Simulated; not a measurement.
# NiBi (P6_3/mmc): atomic charges with PBEsol+D3(BJ)+U

Aim: the atomic charges of NiBi with PBEsol+D3(BJ)+U.

Program: an electronic-structure code. These are calculated values, not measurements. Logs are shortened: lines on timing, memory, paths and dates and some standing lists are left out, and cuts for length are marked.

**1. The crystal as given**

The structure is hexagonal, space group P6_3/mmc (No. 194). Conventional cell: a = 4.118 Å, b = 4.118 Å, c = 5.244 Å, α = 90.00°, β = 90.00°, γ = 120.00°. Bi (site symmetry -6m2) has 6 Ni at 2.71 Å as nearest neighbours. Ni (site symmetry -3m) has 2 Ni at 2.62 Å and 6 Bi at 2.71 Å as nearest neighbours.

The cell comes from a database or a generator and needn't be the stable form of this composition.

**2. Atomic charges, PBEsol+D3(BJ)+U, collinear spin, program default start**

input.yaml

```yaml
crystal:
  lattice:
    - [4.1179380196, 0.0, 0.0]
    - [-2.0589690098, 3.5662389362, 0.0]
    - [0.0, 0.0, 5.24380966]
  atoms:
    - { symbol: Bi, position: [0.6666666667, 0.3333333333, 0.75] }
    - { symbol: Bi, position: [0.3333333333, 0.6666666667, 0.25] }
    - { symbol: Ni, position: [0.0, 0.0, 0.0] }
    - { symbol: Ni, position: [0.0, 0.0, 0.5] }
hamiltonian:
  xc: pbesol
  pseudopotentials: { kind: paw }
  dispersion: d3bj
  hubbard: { sites: [{ species: Ni, l: d, u_eff: 1.0 }] }
magnetization:
  spin_polarized: true
  initial_magnetization: 0.0
  spin_locking: { lock_magnetization: hard }
kpoints:
  mp_grid: { grid: [8, 8, 5] }
scf:
  occupations: { method: methfessel_paxton, width: 0.1 }
output:
  forces: true
  stress: true
  eigenvalues: true
  bader: true
  populations: intrinsic
```

Potentials or basis: built-in PAW.

The run is started by

```
$ dft run input.yaml --threads 2 --pin off --max-ram 5632MiB --backend cpu --events-out ev --progress --plain --runs-dir out
```

Output:

```text
Warning: output.stress: scf.convergence.dr2_threshold = 1e-7 eV (the SCF's general default) is looser than the 4e-10 eV advised for a printed stress (1e-10 eV for each atom of the cell: 4). What an SCF threshold leaves in a stress goes as its square root, and in the free energy as the threshold itself, and one threshold admits the most on a small cell: of the crystals measured, under no hybrid functional and no lock of the moments, on runs that ended without the residual-converged pass, on stresses that held no estimate of that error, the worst erred by over 100 MPa in a component at 1e-7 eV an atom and by under 5 at 1e-10. Set scf.convergence.dr2_threshold to 4e-10 eV or tighter. The threshold is an SCF's pass mark: one that does not reach it within its budget of iterations ends unconverged, or closes short of it on a stop that the run arms, and scf.convergence.dr2_threshold's page says what that costs each kind of run
Warning: RAYON_NUM_THREADS=2 ignored (pool sized by the plan → 2); use --threads N
Bi: projections on atomic orbitals take those of the free atom [Xe 4f14] 5d10 6s2 6p3, of charge +0.00 (hamiltonian.pseudopotentials.projection_atoms); the dataset's partial waves leave at most 4.7e-5 of an orbital's norm unspanned inside its sphere
Ni: projections on atomic orbitals take those of the free atom [Ne] 3s2 3p6 3d8 4s2, of charge +0.00 (hamiltonian.pseudopotentials.projection_atoms); the dataset's partial waves leave at most 1.6e-6 of an orbital's norm unspanned inside its sphere
Engine: dft, aarch64-unknown-linux-gnu
Pseudopotentials: kind: paw
Pseudopotential: Bi, paw, valence charge 15, recommended cutoff 420 eV (normal), Bi.paw
Pseudopotential: Ni, paw, valence charge 18, recommended cutoff 420 eV (normal), Ni.paw
Functional definition: PBEsol
  exchange = pbesol_x
  correlation = pbesol_c
Crystal: 4 atoms, lattice volume = 77.008 Å³
Basis set: ecut = 420 eV, 1481 PW (Γ), exchange–correlation on 60×60×72 points (8 copies of the dense FFT grid, shifted against one another)
Bands: 40, of which v1, the nominal top of the filled ones, is band 33 counted from 1 (32 counted from 0)
Symmetry: 24 space group operations
Space group: P63/mmc (ITA 194), of the structure as read, at distance tolerance 4.3e-5 Å
k-points: 30 of 320
Non-local potential: Bi, projectors of the file, l = 0: 2, l = 1: 2, l = 2: 2, l = 3: 2
Non-local potential: Ni, projectors of the file, l = 0: 3, l = 1: 2, l = 2: 3, l = 3: 1
PAW form: soft (Blöchl's): semilocal exchange-correlation on the pseudo side does not see the compensation charge
PAW frozen core: Bi, regenerated for the run's functional, and the local potential with it (the file was generated under x = pbe(κ = 0.804, μ = 0.2195149727645171), c = pbe(β = 0.06672455060314922))
PAW frozen core: Ni, regenerated for the run's functional, and the local potential with it (the file was generated under x = pbe(κ = 0.804, μ = 0.2195149727645171), c = pbe(β = 0.06672455060314922))
PAW one-centre angular grid: Bi, 590 points (default); XC on 64 Gauss nodes
PAW one-centre angular grid: Ni, 590 points (default); XC on 64 Gauss nodes
Initial density: superposition of atomic densities (chi_scale 0.1, normalization cell, long waves kept (reshape's long-wave potential 0.00 eV rms))
Initial wavefunctions: pseudopotential atomic-orbital guess
Functional: x = pbesol(κ = 0.804, μ = 0.12345679012345678), c = pbesol(β = 0.046)
SCF iter   1: F=—  HF=-36100.644215 eV  |F-HF|=—  |Δ(HF+E_count)|=         —  Δρ=1.08e-1 (↑1.08e-1 ↓1.08e-1)  dr2=3.38e1  dr2_m=0.00e0  M=0.000 μB ∫|m|=0.000 μB  β_m=0.30  ethr=3.10e-3  ⟨swp⟩=6.1  Hψ=4564  notcnv=0  defer=3
preconditioner: auto → Kerker (q_TF=auto, 2.659 Å⁻¹)  [metal: Δε(μ)=0.023 eV  Ē_g=15.495 eV  σ=0.100 eV  W_gap=0.19  n_scr=22 (ndim 8)  ℏωp=29.9 eV  f_vac=0.000  D(μ)=2.79/eV (n_scr^D=22)]
spin=Collinear: Kerker preconditioning applied to the charge; magnetization (m = ρ↑ − ρ↓) channel mixes plain (no charge-response kernel on spin).
SCF iter   2: F=—  HF=-36096.607557 eV  |F-HF|=—  |Δ(HF+E_count)|=    4.04e0  S|Δr|=    0.00e0  Δρ=2.43e-2 (↑2.43e-2 ↓2.43e-2)  dr2=2.26e0  dr2_m=0.00e0  M=0.000 μB ∫|m|=0.000 μB  β_m=0.30  ethr=3.10e-3  ⟨swp⟩=3.7  Hψ=2796  notcnv=0  defer=64
preconditioner: auto → Resta (q_TF=auto, 2.659 Å⁻¹)  ε∞=4.9  [insulator: Δε(μ)=0.091 eV  Ē_g=15.134 eV  σ=0.100 eV  W_gap=0.57  n_scr=22 (ndim 8)  ℏωp=29.9 eV  f_vac=0.000  D(μ)=1.64/eV (n_scr^D=8)  ε∞_Penn≈4.9]
spin=Collinear: Resta preconditioning applied to the charge; magnetization (m = ρ↑ − ρ↓) channel mixes plain (no charge-response kernel on spin).
SCF iter   3: F=—  HF=-36095.857050 eV  |F-HF|=—  |Δ(HF+E_count)|=   7.51e-1  S|Δr|=    0.00e0  Δρ=1.55e-2 (↑1.55e-2 ↓1.55e-2)  dr2=1.85e0  dr2_m=0.00e0  M=0.000 μB ∫|m|=0.000 μB  β_m=0.50  ethr=3.10e-3  ⟨swp⟩=2.0  Hψ=1909  notcnv=0  defer=64
SCF iter   4: F=—  HF=-36095.310860 eV  |F-HF|=—  |Δ(HF+E_count)|=   5.46e-1  S|Δr|=    0.00e0  Δρ=2.25e-2 (↑2.25e-2 ↓2.25e-2)  dr2=1.03e0  dr2_m=0.00e0  M=0.000 μB ∫|m|=0.000 μB  β_m=0.75  ethr=2.81e-3  ⟨swp⟩=2.8  Hψ=1860  notcnv=0  defer=62
SCF iter   5: F=—  HF=-36095.293744 eV  |F-HF|=—  |Δ(HF+E_count)|=   1.71e-2  S|Δr|=    0.00e0  Δρ=1.01e-2 (↑1.01e-2 ↓1.01e-2)  dr2=3.38e-1  dr2_m=0.00e0  M=0.000 μB ∫|m|=0.000 μB  β_m=0.64  ethr=1.55e-3  ⟨swp⟩=2.3  Hψ=1693  notcnv=0  defer=53
SCF iter   6: F=—  HF=-36095.280806 eV  |F-HF|=—  |Δ(HF+E_count)|=   1.29e-2  S|Δr|=    0.00e0  Δρ=9.48e-3 (↑9.48e-3 ↓9.48e-3)  dr2=2.74e-1  dr2_m=0.00e0  M=0.000 μB ∫|m|=0.000 μB  β_m=0.82  ethr=5.11e-4  ⟨swp⟩=1.0  Hψ=1165  notcnv=0  defer=53
SCF iter   7: F=—  HF=-36095.251860 eV  |F-HF|=—  |Δ(HF+E_count)|=   2.89e-2  S|Δr|=    0.00e0  Δρ=3.22e-3 (↑3.22e-3 ↓3.22e-3)  dr2=3.11e-2  dr2_m=0.00e0  M=0.000 μB ∫|m|=0.000 μB  β_m=0.82  ethr=4.16e-4  ⟨swp⟩=1.7  Hψ=1185  notcnv=0  defer=53
SCF iter   8: F=—  HF=-36095.248639 eV  |F-HF|=—  |Δ(HF+E_count)|=   3.22e-3  S|Δr|=    0.00e0  Δρ=6.30e-5 (↑6.30e-5 ↓6.30e-5)  dr2=2.23e-5  dr2_m=0.00e0  M=0.000 μB ∫|m|=0.000 μB  β_m=0.89  ethr=4.71e-5  ⟨swp⟩=1.5  Hψ=1231  notcnv=0  defer=53
SCF iter   9: F=—  HF=-36095.248755 eV  |F-HF|=—  |Δ(HF+E_count)|=   1.16e-4  S|Δr|=    0.00e0  Δρ=1.00e-4 (↑1.00e-4 ↓1.00e-4)  dr2=2.44e-5  dr2_m=0.00e0  M=0.000 μB ∫|m|=0.000 μB  β_m=0.89  ethr=3.38e-8  ⟨swp⟩=2.9  Hψ=2564  notcnv=0  defer=53
SCF iter  10: F=—  HF=-36095.248753 eV  |F-HF|=—  |Δ(HF+E_count)|=   2.18e-6  S|Δr|=    0.00e0  Δρ=4.04e-5 (↑4.04e-5 ↓4.04e-5)  dr2=5.96e-6  dr2_m=0.00e0  M=0.000 μB ∫|m|=0.000 μB  β_m=0.86  ethr=3.38e-8  ⟨swp⟩=2.0  Hψ=1582  notcnv=0  defer=53
SCF iter  11: F=-36095.248752 eV  HF=-36095.248752 eV  |F-HF|=5.37e-8  |Δ(HF+E_count)|=   8.10e-7  S|Δr|=    0.00e0  Δρ=5.11e-6 (↑5.11e-6 ↓5.11e-6)  dr2=6.72e-8  dr2_m=0.00e0  M=0.000 μB ∫|m|=0.000 μB  ethr=1.52e-10  ⟨swp⟩=10.9  Hψ=6248  notcnv=0
SCF 1 converged in 11 iterations: F = -36095.248752 eV  dr2 = 6.72e-8
this state was not tested for a lower state beside it, because cold or Methfessel-Paxton smearing, or corrected tetrahedra, fill the levels in a way that the test cannot read (fill_not_monotonic; see scf.lower_state_search)
SCF converged after 11 iterations
Magnetization: 0.0000 μB (33.0000 up, 33.0000 down)
Absolute magnetization: 0.0000 μB (∫|ρ↑−ρ↓|)
Spin contamination: 0.0000 ħ² per cell (⟨S²⟩ above its minimum at these occupations)
Per-site moments (μB) at R_I (Å): [(0.0, 1.1199255284853273), (0.0, 1.1199255284853271), (0.0, 1.081535742375), (0.0, 1.081535742375)]
Free energy (F): -36095.248752 eV
Harris-Foulkes:  -36095.248752 eV  (|F-HF|=5.37e-8)
Internal energy: -36095.249472 eV  (E = F + TS)
E sigma→0 (E₀):  -36095.248932 eV
Entropy (-TS):   0.000720 eV (0.180 meV/atom)
Fermi energy:    14.574406 (↑ 14.574406, ↓ 14.574406) eV
--- Per-component energies (eV) ---
  E_band       = -759.611393
  E_kinetic    = 1179.996742
  E_local      = -11386.897077  (includes V_loc(G=0)·N_el)
  E_nonlocal   = 2414.511984
  E_hartree    = 4599.259375
  E_xc         = -468.039756
  E_vxc        = -505.458374  (∫ρ·V_xc dr)
  E_hubbard    = 0.882473  (on-site DFT+U / exact-exchange correction)
  E_vhub       = -7.227192  (the Hubbard potential's part of the band-sum identity)
  E_paw        = -24226.992540  (= ΣΔE_a)
  E_vpaw       = -1653.025786  (= ΣTr[D̂ρ^β])
  E_aug_tail   = 0.000022  (compensation charges beyond the density's cutoff)
  E_ewald      = -8206.534216
  E_disp       = -2.010560  (pairwise vdW)
  E_core_change = 0.574082  (= ΣΔE_core)
  E_smearing   = 0.000720  (= −TS)
  E_closure    = -0.000000  (closes the sum)
  Σ components = -36095.248752   (vs F -36095.248752, Δ=0.00e0)
--- Forces (eV/Å), atoms counted from 1 ---
  atom   1  Bi     0.00000000     0.00000000     0.00000000
  atom   2  Bi    -0.00000000    -0.00000000     0.00000000
  atom   3  Ni     0.00000000     0.00000000    -0.00000000
  atom   4  Ni     0.00000000    -0.00000000     0.00000000
  max |Σ_I F_I| component: 1.05e-29 eV/Å
--- Stress (GPa, compression-positive) ---
       -6.363772       0.000000       0.000000
       -0.000000      -6.363772      -0.000000
        0.000000      -0.000000      -6.348669
  P = ⅓ Tr σ = -6.3587 GPa (-63.587 kbar)
--- Band table (eV; the first three rows and the last of 60) ---
  k-point 0 ↑: bands = ["-87.6697", "-87.6640", "-48.2579", "-48.2579", "-48.2572", "-48.2516", "-48.2516", "-48.1890", "-8.1917", "-8.1917", "-8.1517", "-8.1083", "-8.1083", "-8.1054", "-8.1054", "-8.1025", "-8.0617", "-8.0617", "1.1451", "4.7806", "9.0309", "11.1440", "11.1440", "11.7521", "12.3371", "12.3371", "12.8559", "12.8559", "13.4760", "13.4760", "14.6771", "15.4422", "15.4422", "17.0443", "17.0443", "17.3820", "18.1397", "18.8256", "21.3104", "21.3104"]
  k-point 1 ↑: bands = ["-87.6692", "-87.6645", "-48.2573", "-48.2573", "-48.2522", "-48.2522", "-48.2507", "-48.1956", "-8.1892", "-8.1892", "-8.1463", "-8.1224", "-8.1224", "-8.1064", "-8.0983", "-8.0983", "-8.0576", "-8.0576", "1.3542", "4.1045", "9.9481", "11.2773", "11.2773", "11.8969", "12.4162", "12.4162", "12.6690", "12.6690", "13.2586", "13.2586", "14.3895", "15.7902", "15.7902", "16.8666", "17.0184", "17.0184", "17.8466", "19.2023", "20.9303", "20.9303"]
  k-point 2 ↑: bands = ["-87.6677", "-87.6659", "-48.2557", "-48.2557", "-48.2538", "-48.2538", "-48.2337", "-48.2127", "-8.1770", "-8.1770", "-8.1524", "-8.1524", "-8.1328", "-8.1175", "-8.0775", "-8.0775", "-8.0610", "-8.0610", "1.9706", "2.9449", "11.6076", "11.6506", "11.6506", "12.1777", "12.1777", "12.1802", "12.6317", "12.6317", "12.9278", "12.9278", "14.0186", "14.9682", "16.4180", "16.4180", "16.8610", "16.8610", "18.9206", "19.4628", "20.5254", "20.5254"]
  k-point 29 ↓: bands = ["-87.6677", "-87.6659", "-48.2559", "-48.2558", "-48.2540", "-48.2539", "-48.2337", "-48.2126", "-8.1722", "-8.1656", "-8.1655", "-8.1126", "-8.1058", "-8.0921", "-8.0849", "-8.0814", "-8.0690", "-8.0690", "3.6406", "3.7754", "9.1933", "9.6166", "10.1219", "10.9358", "12.2711", "12.2739", "12.6049", "12.8059", "12.8247", "12.9801", "13.2758", "13.2974", "13.5037", "13.7233", "17.8528", "18.7331", "20.7550", "21.2636", "21.8132", "22.8203"]
Occupation matrices written to <dir>
--- intrinsic populations: 4 sites ---
  site symbol       q [e]    m [muB]
     0     Bi     15.2023     0.0000
     1     Bi     15.2023     0.0000
     2     Ni     17.7977     0.0000
     3     Ni     17.7977     0.0000
  spilling = 0.000000 (of n_electrons = 66.000000)
--- Bader charges: 4 sites ---
  site symbol  charge [e]  shift [e]    m [muB]
     0     Bi      0.2598     0.0025     0.0000
     1     Bi      0.2597     0.0025     0.0000
     2     Ni     -0.2598     0.0025     0.0000
     3     Ni     -0.2597     0.0025     0.0000
  estimated error of the sums over rays = 8.3e-4 e
```

Run time: 17 s. Hardware: 2 threads of Arm Neoverse V1, shared host; peak memory 0.51 GiB.

Results:

```
Free energy     : -36095.2488 eV
Pressure        : -6.4 GPa
Net moment      : 0.00 μB per cell
Absolute moment : 0.00 μB per cell
Bader charges   : Bi +0.26; Ni -0.26 e
```

Eigenvalues of the final occupation matrices:
| site | spin | trace | eigenvalues |
| --- | --- | --- | --- |
| site 1 | 1 | 4.50 | 0.84 0.84 0.90 0.95 0.95 |
| site 1 | 2 | 4.50 | 0.84 0.84 0.90 0.95 0.95 |
| site 2 | 1 | 4.50 | 0.84 0.84 0.90 0.95 0.95 |
| site 2 | 2 | 4.50 | 0.84 0.84 0.90 0.95 0.95 |

Caveat: the magnetic or orbital state may not be the lowest; spin-orbit coupling is left out, which moves the levels of the heavy elements; the total moment is fixed, so each spin has its own Fermi level; the PAW data sets come from PBE, with cores solved anew for the run's functional, which leaves a small shift of forces and pressure; the U is typed as a test and isn't derived for this compound; the thresholds are loose for stress.
